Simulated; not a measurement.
**Two-dimensional strain map in InGaP2**

Level of theory: DFT PBEsol, scalar-relativistic, plane waves, PAW. Cutoff 420 eV, Γ-centred 12×12×12 k-points, Gaussian smearing of 0.05 eV. No spin polarisation. Energies are free energies at this smearing, counted from the undisturbed cell; pressure is positive in compression.

The starting cell (as given, not relaxed at this level; it stands at -2.6 GPa, and it needn't be the usual structure):

```xyz
4
Lattice="2.0274 1.1705 6.6343 -2.0274 1.1705 6.6343 0.0000 -2.3410 6.6343" Properties=species:S:1:pos:R:3 pbc="T T T"
In    0.0000    0.0000    9.9564
Ga    0.0000    0.0000    0.0044
P     0.0000    0.0000    2.3799
P     0.0000    0.0000   12.5381
```

The cell is strained by p along both x and y and by q along z, fractional coordinates fixed. Points are written (p, q).

Energy above the undisturbed cell in meV/atom (a dash: not computed):

| p \ q | -0.050 | -0.025 | 0.000 | 0.025 | 0.050 |
| --- | --- | --- | --- | --- | --- |
| -0.050 | 70.6 | 43.5 | 35.6 | 42.8 | 61.6 |
| -0.025 | 21.7 | – | – | – | – |
| 0.000 | 15.0 | – | 0.0 | – | 43.3 |
| 0.050 | 92.5 | – | 91.1 | – | 145.3 |

Pressure in GPa:

```
 p \ q  -0.050  -0.025  0.000  0.025  0.050
-0.050    11.2     8.2    5.8    3.8    2.2
-0.025     5.6       –      –      –      –
 0.000     1.4       –   -2.6      –   -5.1
 0.050    -4.0       –   -7.1      –   -8.9
```

Gap on the k-mesh in eV:

```csv
p \ q,-0.050,-0.025,0.000,0.025,0.050
-0.050,1.15,1.14,0.96,0.70,0.41
-0.025,0.96,–,–,–,–
0.000,0.70,–,0.48,–,0.12
0.050,0.34,–,0.15,–,0.00
```

Where the gap reads zero the k-mesh, chosen for the insulator, is on the coarse side.

Cost: 12 of the runs behind this (PBEsol single point; inputs of 4 atoms) took 10 to 53 s of wall time each (median 36 s), on 1 to 2 threads of Intel Xeon 6975P-C (Granite Rapids) or Intel Xeon Platinum 8488C (Sapphire Rapids). Launch command of the longest: `dft run input.yaml --threads 1 --pin off --max-ram 2560MiB --backend cpu --events-out ev --progress --plain --runs-dir out`. The hosts were shared, so the times are rough. The program was a development build.
